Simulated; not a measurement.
Crystal: InTe.

```
Te In
1.0
     0.00000    3.08000    3.08000
     3.08000    0.00000    3.08000
     3.08000    3.08000    0.00000
Te In
1 1
Direct
  0.50000 0.50000 0.50000
  0.00000 0.00000 0.00000
```

Base run:

```yaml
Program: an electronic-structure code
Functional: PBE
Potentials_or_basis: all-electron LAPW, scalar-relativistic
Cutoff: 199 eV (chosen from the basis error)
Basis_error_allowed: 0.001 eV/atom
k_mesh: 8 × 8 × 8
Occupations: gaussian, width 0.024 eV
Spin: no spin polarisation
```

Its results: band gap on the k mesh none (metal or under the smearing width); pressure 3.0 GPa.

The run is repeated on the same cell with these changes: functional from PBE to LDA; occupations from gaussian, width 0.024 eV to gaussian, width 0.1 eV. What comes out?

Band gap on the k mesh none (metal or under the smearing width); pressure -1.3 GPa.

Wall-clock times with 2 atoms in the input: LDA single point, 9.1 s; PBE single point, 9.9 s. They ran on one thread of Arm Neoverse V1. Each time covers all that its run computed. The hosts were shared with other jobs. The program was a development build.
